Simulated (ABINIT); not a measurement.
The system is ZrS3.

```
CELL_PARAMETERS angstrom
5.17848 0.00000 0.00000
0.00000 3.65162 0.00000
-1.18822 0.00000 9.12082
ATOMIC_POSITIONS crystal
Zr 0.71524 0.25000 0.34821
Zr 0.28476 0.75000 0.65179
S 0.47662 0.75000 0.17619
S 0.52338 0.25000 0.82381
S 0.76214 0.75000 0.55279
S 0.23786 0.25000 0.44721
S 0.12574 0.25000 0.82409
S 0.87426 0.75000 0.17591
```

The cell comes from a database or a generator and needn't be the stable form of this composition.

```yaml
Program: ABINIT 10.8.3 (patched build)
Task: relaxation of cell and atoms
Functional: LDA
Potentials_or_basis: JTH PAW LDA v2.0
Cutoff: 544 eV
k_mesh: 4 × 5 × 2
Occupations: fermi-dirac, width 0.05 eV
Spin: no spin polarisation
```

At the start: pressure -4.4 GPa; volume 21.56 Å³/atom.

Question: How do energy, volume and symmetry change on relaxing?

Answer: Over 33 steps the energy falls by 23.7 meV/atom and the volume is 19.65 Å³/atom (-8.9 %); space group P2_1/m (No. 11, to 0.05 Å).

Step by step:
| step | energy change (eV) | largest force (eV/Å) | pressure (GPa) | volume (Å³) |
| --- | --- | --- | --- | --- |
| 1 | 0.0000 | 0.3069 | -4.43 | 172.47 |
| 2 | -0.0595 | 0.3129 | -3.23 | 170.15 |
| 3 | -0.1380 | 0.4586 | 0.27 | 163.53 |
| 4 | -0.1469 | 0.3388 | 0.20 | 163.14 |
| 5 | -0.1648 | 0.1335 | -0.13 | 161.93 |
| 6 | -0.1677 | 0.1223 | -0.15 | 161.60 |
| 7 | -0.1708 | 0.1004 | -0.11 | 161.17 |
| 8 | -0.1717 | 0.0714 | -0.07 | 161.09 |
| 9 | -0.1725 | 0.0816 | -0.02 | 161.01 |
| 10 | -0.1739 | 0.1224 | 0.04 | 160.81 |
| 11 | -0.1770 | 0.1759 | 0.10 | 160.23 |
| 12 | -0.1809 | 0.1887 | 0.13 | 159.26 |
| 13 | -0.1838 | 0.1825 | 0.06 | 158.61 |
| 14 | -0.1855 | 0.1064 | -0.04 | 158.37 |
| 15 | -0.1861 | 0.0734 | -0.07 | 158.29 |
| 16 | -0.1868 | 0.0754 | -0.07 | 158.16 |
| 17 | -0.1874 | 0.0649 | -0.04 | 158.00 |
| 18 | -0.1880 | 0.0738 | 0.00 | 157.83 |
| 19 | -0.1884 | 0.0618 | 0.04 | 157.62 |
| 20 | -0.1889 | 0.0535 | 0.06 | 157.34 |
| 21 | -0.1892 | 0.0415 | 0.04 | 157.29 |
| 22 | -0.1894 | 0.0187 | 0.01 | 157.32 |
| 23 | -0.1894 | 0.0151 | 0.00 | 157.34 |
| 24 | -0.1894 | 0.0149 | -0.01 | 157.35 |
| 25 | -0.1895 | 0.0179 | -0.01 | 157.35 |
| 26 | -0.1895 | 0.0230 | -0.02 | 157.34 |
| 27 | -0.1896 | 0.0219 | -0.02 | 157.32 |
| 28 | -0.1897 | 0.0130 | -0.01 | 157.28 |
| 29 | -0.1898 | 0.0079 | 0.00 | 157.24 |
| 30 | -0.1898 | 0.0121 | 0.01 | 157.22 |
| 31 | -0.1898 | 0.0159 | 0.01 | 157.21 |
| 32 | -0.1899 | 0.0127 | 0.01 | 157.20 |
| 33 | -0.1899 | 0.0058 | 0.00 | 157.21 |

Final structure:
```
CELL_PARAMETERS angstrom
5.02529 0.00000 0.01560
0.00000 3.58242 0.00000
-1.12559 0.00000 8.72904
ATOMIC_POSITIONS crystal
Zr 0.71563 0.25000 0.34320
Zr 0.28437 0.75000 0.65680
S 0.46771 0.75000 0.16901
S 0.53229 0.25000 0.83099
S 0.76267 0.75000 0.55596
S 0.23733 0.25000 0.44404
S 0.12062 0.25000 0.83517
S 0.87938 0.75000 0.16483
```

Run time: a run of the LDA cell relaxation behind this (8 atoms in its input) took 24 min (wall time) on 4 MPI ranks of Arm Neoverse V1. Launch command: `mpirun --bind-to none -np 4 abinit run.abi > log 2>&1`. The host was shared, so the time is rough.
